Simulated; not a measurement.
Take a crystal in which Li has been replaced by Cs on all its sites, with the cell rescaled by a rough guess (in some cases also distorted within its space group) and nothing relaxed:

```
CELL_PARAMETERS angstrom
0.00000 4.26962 4.26962
4.26962 0.00000 4.26962
4.26962 4.26962 0.00000
ATOMIC_POSITIONS crystal
Cs 0.25000 0.25000 0.25000
Cs 0.75000 0.75000 0.75000
Se 0.00000 0.00000 0.00000
```

These are results of DFT PBEsol, scalar-relativistic, plane waves, PAW, not measurements.

Cutoff 420 eV; k points 6×6×6 on the computed 3-atom cell (Γ-centred); Gaussian smearing, width 0.02 eV; no spin polarisation.

Question: What pressure does the cell carry?

Answer: The pressure is -1.0 GPa (positive in compression), so the cell would contract.

Question: Is it a metal on this mesh?

Answer: No: the gap is 1.70 eV, the least direct gap 2.20 eV.

Question: What is its energy against the elements in their standard states?

Answer: -1.079 eV/atom at this unrelaxed geometry, with the elements in the same functional.

Spin-orbit coupling is left out, which matters for the bands of heavy elements.

Cost: 3 timed runs behind this took 1.7 to 6.6 s of wall time each, on 1 to 4 threads (processor not recorded). For example: PBEsol single point, 3.1 s on one thread. The program was a development build.
